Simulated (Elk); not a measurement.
# Deep levels in Se

```
Se
1.0
     2.81056    0.00000    0.00000
     0.00000    2.81056    0.00000
     0.00000    0.00000    2.81056
Se
1
Direct
  0.00000 0.00000 0.00000
```

The conventional cell has a = 2.811 Å, b = 2.811 Å, c = 2.811 Å, α = 90.00°, β = 90.00°, γ = 90.00°. Around Se (atom 1) lie 6 Se at 2.81 Å.

The cell is the one relaxed in the Materials Project (mp-7755), not relaxed further here; entries there can be hypothetical.

Computed with DFT, PBE, all-electron APW+lo, Dirac cores, scalar-relativistic bands (Elk 11.2.3 with local patches).

Sampling and basis: a Γ-centred 10×10×10 k mesh, Fermi–Dirac smearing of 0.0816 eV, R·Kmax = 8 on the mean sphere radius, lmax = 10, no spin polarisation; no run of a second program bears this one out, and levels, gaps and moments can depend on Elk's basis and start.

Levels are Kohn–Sham eigenvalues in eV below the Fermi level. Cores are solved by the Dirac equation on point nuclei, without Breit or QED terms; the bands are scalar-relativistic. These are initial-state values: measured binding energies are usually larger (except deep s levels of the heaviest atoms), while splittings and shifts carry over better.

Se (sphere radius 2.40 bohr, 32.29 e inside): 1s 12496.7, 2s 1602.04, 2p1/2 1436.71, 2p3/2 1394.94, 3s 208.96, 3p1/2 152.42, 3p3/2 146.55

Question: What are the spin–orbit splittings of the core shells of Se?

Answer: 2p 41.8 eV, 3p 5.9 eV.

Shifts from these values (positive: deeper below the Fermi level) under changes of the run:

```
               change  Se 1s (eV)  Se 3p3/2 (eV)
volume scaled by 0.96       +0.08          +0.09
    functional revPBE           ?          +0.06
      functional AM05      -19.88              ?
volume scaled by 0.94       +0.12          +0.14
volume scaled by 0.98       +0.04          +0.05
volume scaled by 1.01       -0.02          -0.02
volume scaled by 1.04       -0.07          -0.08
volume scaled by 0.99       +0.02          +0.02
volume scaled by 1.02       -0.04          -0.04
volume scaled by 1.06       -0.10          -0.12
```

Question: What belongs in the row "functional AM05", column "Se 3p3/2 (eV)"?

Answer: -0.32.

Question: What belongs in the row "functional revPBE", column "Se 1s (eV)"?

Answer: +0.84.

Cost: 11 timed runs behind this took 9.6 to 28 s of wall time each (median 16 s), on one thread of Arm Neoverse N1 (where recorded). Launch command of the longest: `OMP_NUM_THREADS=1 elk`. Some hosts were shared, so the times are rough.
